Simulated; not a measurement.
# Solid BrF5: from lattice energy to sublimation

These are results of an electronic-structure code, DFT PBE+D3(BJ), scalar-relativistic, plane waves, PAW, not measurements.

Settings: cutoff 420 eV, Γ-centred mesh 4×4×4 on the computed 12-atom cell, Gaussian smearing of 0.02 eV; no spin polarisation.

```xyz
12
Lattice="3.4540 -3.8386 0.0000 3.4540 3.8386 0.0000 0.0000 0.0000 7.6067" Properties=species:S:1:pos:R:3 pbc="T T T"
Br    3.4540   -2.5322    5.7520
Br    3.4540    2.5322    1.9486
F     1.8119    1.3926    5.6605
F     5.0961   -1.3926    1.8571
F     3.4540    1.3818    0.6381
F     3.4540   -1.3818    4.4415
F     3.4540    1.1124    3.0556
F     3.4540   -1.1124    6.8589
F     3.4540    3.8233    0.6083
F     3.4540   -3.8233    4.4116
F     1.8119   -1.3926    1.8571
F     5.0961    1.3926    5.6605
```

The relaxed cell holds 2 BrF5 at 100.9 Å³ each. Per molecule the crystal lies 0.3677 eV below the molecule frozen in its crystal shape, and that shape lies 0.0194 eV above the relaxed free molecule.

**Question.** Put the lattice energy together, estimate the enthalpy of sublimation and the cohesive energy density, and say what binds the crystal.

**Answer.** E_latt = −0.3677 + 0.0194 = -0.3483 eV = -33.6 kJ/mol: the molecule pays 5.3 % of its binding as strain. For rigid molecules with classical lattice modes the gas has 3 RT of translation and rotation plus RT of pV, the crystal 6 RT in its lattice modes, so ΔH_sub ≈ −E_latt − 2RT = 33.6 − 5.0 = 28.6 kJ/mol at 298 K (a solid that melts lower is measured colder, with a smaller RT term). The cohesive energy density is −E_latt per molar volume, 33.6 kJ/mol / 60.7 cm³/mol = 553 MPa, and its root, 24 MPa^½, is the solid's counterpart of a solubility parameter (the liquid's is smaller). The D3 term adds -0.235 eV between molecules, 64 % of the binding at this geometry. The share depends on the functional that the correction is paired with. The Kohn–Sham gap is 3.94 eV in the free molecule, 3.96 eV in the molecule frozen in its crystal shape and 3.45 eV on the crystal's mesh. From the frozen molecule to the crystal it shows a narrowing, by band width and the neighbours' field; the polarisation that lowers true ionisation gaps in solids isn't in these levels.

Quantum lattice modes, thermal expansion and changes of the internal vibrations are left out, each worth up to a few kJ/mol.

Cost: 3 runs of about 0.88 core-minutes in all, on Intel Xeon Platinum 8581C (Emerald Rapids) (shared hosts).